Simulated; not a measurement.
CaF2 with an F vacancy — gradients around a point defect

Defect: an F vacancy, cell charge +1, 47 atoms; a supercell of CaF2 (space group Pnma) built from a computed structure from the Materials Project (it need not be an observed phase), with the ions relaxed around the defect (PBE).

Space group Cm (No. 8); a = 18.3346, b = 7.1272, c = 11.8582 Å, β = 130.30°.

```csv
site,Wyckoff,site symmetry,x,y,z
Ca1,4b,1,0.5671,0.7446,0.5676
Ca2,4b,1,0.0741,0.7472,0.0781
Ca5,2a,m,0.1748,0.5000,0.4329
Ca6,2a,m,0.6825,0.5000,0.9364
Ca7,2a,m,0.6808,0.5000,0.4306
Ca8,2a,m,0.6788,0.0000,0.9231
Ca9,4b,1,0.4357,0.7605,0.6885
Ca10,4b,1,0.4300,0.2514,0.1780
Ca13,2a,m,0.3143,0.5000,0.3040
Ca14,2a,m,0.3197,0.0000,0.8245
Ca15,2a,m,0.3252,0.0000,0.3271
Ca16,2a,m,0.8184,0.0000,0.8146
F17,4b,1,0.2139,0.7206,0.3319
F18,4b,1,0.7072,0.7466,0.8209
F21,2a,m,0.5446,0.5000,0.6817
F22,2a,m,0.0402,0.5000,0.1768
F23,2a,m,0.5355,0.0000,0.6758
F24,2a,m,0.5461,0.5000,0.1800
F25,4b,1,0.2903,0.7227,0.6377
F26,4b,1,0.2949,0.2443,0.1601
F29,2a,m,0.4569,0.5000,0.3432
F30,2a,m,0.4525,0.0000,0.8366
F31,2a,m,0.9599,0.5000,0.3533
F32,2a,m,0.4490,0.5000,0.8159
F33,2a,m,0.8401,0.5000,0.0361
F34,2a,m,0.3360,0.0000,0.5319
F35,2a,m,0.3373,0.5000,0.0330
F36,4b,1,0.4075,0.7300,0.4718
F37,4b,1,0.9128,0.7537,0.9605
F40,2a,m,0.1600,0.5000,0.1002
F41,2a,m,0.6669,0.5000,0.6101
F42,2a,m,0.1661,0.0000,0.1218
F43,2a,m,0.1577,0.5000,0.6111
F44,4b,1,0.5899,0.7482,0.8973
F45,4b,1,0.0858,0.7538,0.3898
```

One atom of each set is listed; the run and its k-mesh use a cell of 47 atoms with edges of 9.84, 9.84, 9.84 Å.

The vacancy sits at fractional position (0.3382, 0.5000, 0.5350).

Method: Kohn–Sham DFT, PBE, plane waves and PAW, scalar-relativistic, 420 eV cutoff, Γ-centred 3×3×3 k-points, Fermi–Dirac smearing 0.01 eV, cell charge +1.

V_zz is the principal component of the electric field gradient with the largest magnitude, η = (V_xx − V_yy)/V_zz and C_Q = eQV_zz/h.

Moments used: Q(43Ca) = -40.80 mb. A dash for C_Q marks nuclei without such a moment.

The last gradient column comes from a run on the pure host: its own cell of 12 atoms at the same lattice, PBE, 5×8×4 k-points, ions relaxed with PBE. Small differences can come from the two k-meshes. Its pressure is 4 GPa.

(1) List the sites by distance from the defect with their parameters.

Results:

(1) The run is not spin-polarised.

```
site  atoms alike  distance (Å)  V_zz (10²¹ V/m²)     η  C_Q (MHz)  V_zz (η) in the pure host
 Ca9            2          2.40             -2.88  0.79       2.84               -1.71 (0.64)
 Ca5            1          2.40              2.70  0.37      -2.66               -1.71 (0.64)
 F36            2          2.47             -1.73  0.19          –                1.53 (0.18)
Ca13            1          2.48              3.74  0.54      -3.68               -1.71 (0.64)
 F25            2          2.48              1.76  0.53          –               -1.49 (0.10)
 F17            2          2.52             -1.95  0.88          –               -1.49 (0.10)
 Ca8            1          5.81             -2.02  0.86       2.00               -1.71 (0.64)
 F33            1          6.91              1.37  0.14          –                1.53 (0.18)
```

The nearest sites are listed, then the nearest (where missing) and the farthest of each element: 8 of 35 sites, with |V_zz| up to 2.55 on the others.

Against the pure host, among the host's own atoms, the gradient tensor moves most on Ca5 at 2.40 Å, by 4.00 along its most changed direction (V_zz from -1.71 to 2.70); on F33, the farthest listed (6.91 Å), it moves by 0.28. On F36, Ca13 and F25 the largest value lies along another axis than in the host, so the two V_zz can't be compared directly.

The defect repeats with the cell of 47 atoms, so it feels its images. Ca8 and F33 lie about as near to a second image as to the first, so V_zz and η there (zeros too) aren't those beside a lone defect. A uniform background compensates the cell's charge. Where η is near 1 the sign of V_zz means little.

Cost: of two timed runs behind this (inputs of 12 to 47 atoms), the shorter took 57 s of wall time and the longer 4.2 min, on 1 to 4 threads of Arm Neoverse V1 or Arm Neoverse V2. Launch command of the longer: `dft run input.yaml --threads 4 --pin off --max-ram 8192MiB --backend cpu --events-out ev --progress --plain --runs-dir out`. The machines were shared with other jobs. The program was a development build.
